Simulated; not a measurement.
# Zr2SN2: axial (c/a) deformation path

The calculation used DFT PBE, scalar-relativistic, plane waves, PAW. The runs took a 420 eV cutoff, a Γ-centred 9×9×6 mesh and Gaussian smearing (0.05 eV). No spin polarisation. Energies are free energies at this smearing, counted from the undisturbed cell; pressure is positive in compression.

Zero of the scan (as given, not relaxed at this level; it stands at -0.6 GPa, and it needn't be the usual structure):

```
Zr S N
1.0
     3.60500    0.00000    0.00000
    -1.80250    3.12202    0.00000
     0.00000    0.00000    6.41200
Zr S N
2 1 2
Direct
  0.66667 0.33333 0.27930
  0.33333 0.66667 0.72070
  0.00000 0.00000 0.00000
  0.66667 0.33333 0.62870
  0.33333 0.66667 0.37130
```

At fixed volume and fractional coordinates, lengths along (0.000, 0.000, 1.000) are scaled against those across it; ρ is that ratio over its starting value.

```
    ρ  ΔE (meV/atom)
0.800          201.0
0.850          110.5
0.920           32.5
0.960            9.2
1.000            0.0
1.050            7.1
1.100           33.5
1.200          139.0
1.300          306.0
```

(1) Predict the pressure (GPa) at each point.

Answers

(1)
| ρ | pressure (GPa) |
| --- | --- |
| 0.800 | 4.3 |
| 0.850 | 1.4 |
| 0.920 | -0.6 |
| 0.960 | -0.9 |
| 1.000 | -0.6 |
| 1.050 | 0.3 |
| 1.100 | 1.8 |
| 1.200 | 6.2 |
| 1.300 | 11.8 |

Time and hardware: 9 of the runs behind this (PBE single point; inputs of 5 atoms) took 6.5 to 7.2 s of wall time each (median 6.9 s), on one thread (processor not recorded). The program was a development build.
